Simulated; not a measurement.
# CdNi3N: the cost of one run

Computed with an electronic-structure code (DFT PBE, scalar-relativistic, plane waves, PAW, unless a step's input says otherwise).

### Step 1. The system as given

Symmetry: Pm-3m, No. 221, cubic system. The conventional cell has a = 3.856 Å, b = 3.856 Å, c = 3.856 Å, α = 90.00°, β = 90.00°, γ = 90.00°. Cd (site symmetry m-3m) is surrounded by 12 Ni at 2.73 Å. Ni (site symmetry 4/mmm) has 2 N at 1.93 Å as nearest neighbours. N (site symmetry m-3m) has 6 Ni at 1.93 Å as nearest neighbours.

As a file:

```cif
data_structure
_symmetry_space_group_name_H-M 'Pm-3m'
_symmetry_Int_Tables_number 221
_cell_length_a 3.8564
_cell_length_b 3.8564
_cell_length_c 3.8564
_cell_angle_alpha 90.000
_cell_angle_beta 90.000
_cell_angle_gamma 90.000
_cell_volume 57.35
loop_
_atom_site_label
_atom_site_type_symbol
_atom_site_symmetry_multiplicity
_atom_site_Wyckoff_symbol
_atom_site_fract_x
_atom_site_fract_y
_atom_site_fract_z
_atom_site_occupancy
Cd1 Cd 1 a 0.00000 0.00000 0.00000 1
Ni1 Ni 3 c 0.00000 0.50000 0.50000 1
N1 N 1 b 0.50000 0.50000 0.50000 1
```

This cell was relaxed beforehand with the same method: volume 11.47 Å³/atom, gap on the mesh none (metal).

### Step 2. Volume × 0.97

Input file input.yaml:

```yaml
crystal:
  lattice:
    - [3.8174795328, 0.0, 0.0]
    - [0.0, 3.8174795328, 0.0]
    - [0.0, 0.0, 3.8174795328]
  atoms:
    - { symbol: Cd, position: [0.0, 0.0, 0.0] }
    - { symbol: Ni, position: [0.0, 0.5, 0.5] }
    - { symbol: Ni, position: [0.5, 0.0, 0.5] }
    - { symbol: Ni, position: [0.5, 0.5, 0.0] }
    - { symbol: "N", position: [0.5, 0.5, 0.5] }
basis:
  ecutwfc: 420
kpoints:
  mp_grid: { grid: [10, 10, 10] }
hamiltonian:
  xc: pbe
scf:
  occupations: { method: gaussian, width: 0.1 }
output:
  forces: true
  stress: true
  eigenvalues: true
```

Q: Estimate wall time and peak memory on 1 thread of an Arm CPU, shared host.

About 6.5 s, with a peak of 0.4 GiB.
